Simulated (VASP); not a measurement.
# TiAl2: single point with PBE

Crystal: TiAl2.

```
Ti Al
1.0
     1.96525   -6.07646    0.00000
     1.96525    6.07646    0.00000
     0.00000    0.00000    4.01131
Ti Al
2 4
Direct
  0.65609 0.34391 0.00000
  0.34391 0.65609 0.00000
  0.00000 0.00000 0.00000
  0.82694 0.17306 0.50000
  0.17306 0.82694 0.50000
  0.50000 0.50000 0.50000
```

```
Program                : VASP 6.6.1
Task                   : single point
Functional             : PBE
Potentials or basis    : VASP PAW PBE potentials, release 64 (Ti_sv, Al)
Cutoff                 : 520 eV
k mesh                 : 6 × 6 × 6
Occupations            : gaussian, width 0.1 eV
Spin                   : no spin polarisation
Dipole correction      : no
Further INCAR settings : ALGO = Fast; EDIFF = 1e-07; NBANDS = 27
```

* Pressure: 0.0 GPa
* Largest force: 0.025 eV/Å
* Band gap on the k mesh: none (metal or under the smearing width)

Forces in eV/Å, atoms in the order of the input:
```
Ti   0.000 -0.012  0.000
Ti   0.000  0.012  0.000
Al   0.000  0.000  0.000
Al   0.000 -0.025  0.000
Al   0.000  0.025  0.000
Al   0.000  0.000  0.000
```

Levels at points of the mesh, in eV from the Fermi level:
```
           k point  band 14  band 15  band 16  band 17  band 18  band 19  band 20  band 21  band 22  band 23
(0.00, 0.00, 0.00)    -1.68    -1.60    -0.74    -0.54    -0.47     0.36     0.55     0.83     0.97     1.04
(0.50, 0.00, 0.00)    -1.95    -1.64    -1.27    -0.96    -0.30     0.80     1.15     1.28     1.44     1.74
(0.50, 0.50, 0.00)    -1.99    -1.74    -1.26    -0.72    -0.55     0.23     1.15     1.19     1.20     1.59
(0.00, 0.00, 0.50)    -2.56    -1.53    -0.82    -0.21     0.07     0.55     1.01     1.10     1.32     1.35
(0.50, 0.00, 0.50)    -3.59    -2.44    -1.75    -1.49    -1.13    -0.57     1.22     1.26     1.30     1.56
(0.50, 0.50, 0.50)    -2.02    -1.95    -0.83     0.07     0.75     0.91     1.32     1.42     1.68     1.75
```

It took 6.1 min on 1 thread of Intel(R) Xeon(R) 6975P-C (Granite Rapids) (shared host), peak memory 0.32 GiB.
